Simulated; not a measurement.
## YTe: zone-centre modes under pressure

YTe, Fm-3m, a = 6.084 Å. The structure is a COD entry; whether it is the stable form wasn't checked. The program: PBEsol, PAW, 420 eV, Γ-centred 12×12×12 mesh on 2 atoms, Fermi-Dirac smearing 0.15 eV; no spin polarisation. Cell and atoms are relaxed at each pressure with the symmetry kept; optical modes at Γ by linear response, in cm⁻¹, the highest.

| P (GPa) | V (Å³/atom) | ω1 |
| --- | --- | --- |
| 0 | 28.153 | 174.8 |
| 3 | 27.033 | 189.3 |
| 10 | 25.102 | ? |

Task: Get the mode's Grüneisen parameter γ = −d ln ω/d ln V from the other rows and predict the missing frequency.

Result: ln(V/V0) = 0.0000, -0.0406, -0.1147; a line through ln(ω/ω0) of the 2 known rows gives ω1: γ = 1.963, predicted 218.9, computed 216.4. The miss is 1.2 %: γ isn't constant over this range. In a metal these frequencies hang on the mesh and smearing.

Time and hardware: 3 timed runs behind this (PBEsol phonon) took 40 to 45 s of wall time each, on one thread of Arm Neoverse V1 or Arm Neoverse V2. The hosts were shared, and the program was a development build.
